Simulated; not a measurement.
Two states of CuF2

```yaml
crystal:
  lattice:
    - [3.33366, 0.00000, 0.00000]
    - [0.00000, 4.60305, 0.00000]
    - [-2.79109, 0.00000, 4.62503]
  atoms:
    - { symbol: Cu, position: [0.00000, 0.00000, 0.00000] }
    - { symbol: Cu, position: [0.00000, 0.50000, 0.50000] }
    - { symbol: F, position: [0.25580, 0.29680, 0.29510] }
    - { symbol: F, position: [0.74420, 0.79680, 0.20490] }
    - { symbol: F, position: [0.74420, 0.70320, 0.70490] }
    - { symbol: F, position: [0.25580, 0.20320, 0.79510] }
```

The numbers come from plane-wave PAW DFT: r2SCAN, 500 eV, 6×4×4 Γ-centred k points, fermi-dirac occupations (width 0.0814 eV). Nothing was relaxed.

State A: Cu1 up, Cu2 up (collinear spin). State B: Cu1 up, Cu2 down (collinear spin).

Task: Which state is lower, and how do they differ?

Result: State B is lower by 6.3 meV an atom at zero smearing.

```csv
state,free energy (meV/atom),largest moment in a small sphere (μB),net moment (μB/cell),gap on mesh (eV),pressure (GPa),largest force (eV/Å)
A,6.2,0.79,2.00,0.70,-4.1,0.09
B,0.0,0.75,0.00,1.12,-4.4,0.20
```

Origin: a database entry at a rescaled volume.

Run times: of two timed runs behind this (inputs of 6 atoms), the shorter took 2 min of wall time and the longer 2.4 min, on one thread (processor not recorded). The program was a development build.
